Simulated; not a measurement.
The system is SnS.

```
Sn S
1.0
     2.07400   -5.74000    0.00000
     2.07400    5.74000    0.00000
     0.00000    0.00000    4.17700
Sn S
2 2
Direct
  0.12000 0.88000 0.75000
  0.88000 0.12000 0.25000
  0.34900 0.65100 0.75000
  0.65100 0.34900 0.25000
```

Measurements of this composition are mostly on another form, of space group No. 62.

Base run:

* Program: an electronic-structure code
* Functional: r2SCAN
* Potentials or basis: built-in PAW
* Cutoff: 500 eV (not typed: the program's choice for these potentials)
* k mesh: 5 × 5 × 5
* Occupations: fermi-dirac, width 0.05 eV
* Spin: spin-orbit coupling, no magnetisation

Its results: pressure -2.7 GPa; largest force 0.611 eV/Å.

**Question.** The run is repeated on the same cell with these changes: functional from r2SCAN to LDA; cutoff from 500 eV (not typed: the program's choice for these potentials) to 420 eV (not typed: the program's choice for these potentials). What comes out?

**Answer.** Pressure -5.8 GPa; largest force 0.567 eV/Å.

Caveats: the cell was measured hot, at 905 K; the PAW data sets come from PBE, with cores solved anew for the run's functional, which leaves a small shift of forces and pressure.

Wall-clock times with 4 atoms in the input: LDA band structure with spin-orbit coupling, 3.3 min; r2SCAN band structure with spin-orbit coupling, 4.2 min. They ran on 2 threads of AMD EPYC (Zen 3). This isn't a like-for-like benchmark. The hosts were shared, so the times are rough. The program was a development build.
